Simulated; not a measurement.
# As$_{2}$Ru: checking dH/dP = V

These are results of an electronic-structure code, DFT LDA, scalar-relativistic, plane waves, PAW, not measurements. (420 eV cutoff, 8×6×12 k-mesh, Gaussian smearing of 0.02 eV, no spin polarisation)

The relaxed crystal:

```yaml
crystal:
  lattice:
    - [5.39220, 0.00000, 0.00000]
    - [0.00000, 6.12735, 0.00000]
    - [0.00000, 0.00000, 2.95006]
  atoms:
    - { symbol: As, position: [0.17077, 0.36503, 0.00000] }
    - { symbol: As, position: [0.82923, 0.63497, 0.00000] }
    - { symbol: As, position: [0.67077, 0.13497, 0.50000] }
    - { symbol: As, position: [0.32923, 0.86503, 0.50000] }
    - { symbol: Ru, position: [0.00000, 0.00000, 0.00000] }
    - { symbol: Ru, position: [0.50000, 0.50000, 0.50000] }
```

Cell and atoms were relaxed at each target pressure within the start's symmetry (Pnnm), at zero temperature; other phases can be more stable under pressure. H = E + PV with P the target; E is the free energy at the smearing used, whose derivative the pressure is, per atom and counted from zero pressure.

```
P (GPa) V (Å³/atom) E − E0 (meV) H − H0 (meV)
      0       16.245           0.0           0.0
      2       16.064           1.1         201.6
      5       15.817           6.5         500.0
     10       15.439          23.9         987.6
     20       14.812          81.9        1930.9
     40       13.863         256.2        3717.3
```

**Question.** Thermodynamics gives dH/dP = V along a relaxed path. Integrate V over P by the trapezoid rule and compare with the computed enthalpies.

**Answer.** With 1 eV/Å³ = 160.22 GPa, each step adds the mean volume times ΔP / 160.22:
```
P (GPa)  ∫V dP (meV) H − H0 (meV) difference (meV)
      2        201.7         201.6               0.0
      5        500.1         500.0               0.1
     10        987.8         987.6               0.3
     20       1931.9        1930.9               1.0
     40       3721.6        3717.3               4.3
```

V(P) curves upward, so the trapezoid rule runs high; integrating a smooth curve through the same points (P as a polynomial of degree 4 in ln V) puts that excess at about 4.1 meV at 40 GPa, against the 4.3 meV found.

**Question.** At 40 GPa, how much of the enthalpy change is stored energy and how much is the PV term?

**Answer.** E rises by 256 meV/atom and PV is 40 × 13.863 / 160.22 = 3461 meV/atom, so PV makes 93 % of ΔH. So between rival structures at high pressure a small difference in volume can outweigh the difference in energy: 1 % of this volume is worth 34.6 meV/atom at this pressure.

**Question.** What bulk modulus do the lowest pressures give, and how is the compression shared among the axes?

**Answer.** From the pressures that the runs reached, -2.01 GPa (16.438 Å³) and 2.01 GPa (16.064 Å³), B = −ΔP/Δln V = 4.02 / 0.0231 = 174 GPa, a mean over that range. The linear compressibilities −Δln(length)/ΔP are 1.43 along a, 1.71 along b, 2.60 along c (in TPa⁻¹). With fixed angles they add up to 1/B: 5.74 against 5.74. Softest: c, at 45 % of the volume change per axis.

**Question.** The gap is 0.424 eV at -2.01 GPa and 0.417 eV at 2.01 GPa. What pressure coefficient and volume deformation potential follow?

**Answer.** dE_g/dP = -1.8 meV/GPa, and a_V = dE_g/d ln V = −B dE_g/dP = 0.31 eV. A gap that closes or barely moves under pressure is usual where the conduction edge lies away from the zone centre, has d character, or where the bands broaden faster than they shift. If the edges move to other points of the zone within the range, this is a mean of two slopes. Gaps are Kohn–Sham gaps over the whole zone.

Time and hardware: 13 of the runs behind this (inputs of 6 atoms) took 83 s to 4.5 min of wall time each (median 2.9 min), on one thread of Arm Neoverse V1. Of these: LDA cell relaxation, 4.5 min. Launch command: `dft run input.yaml --threads 1 --pin off --max-ram 2560MiB --backend cpu --events-out ev --progress --plain --runs-dir out`. The hosts were shared, and the program was a development build.
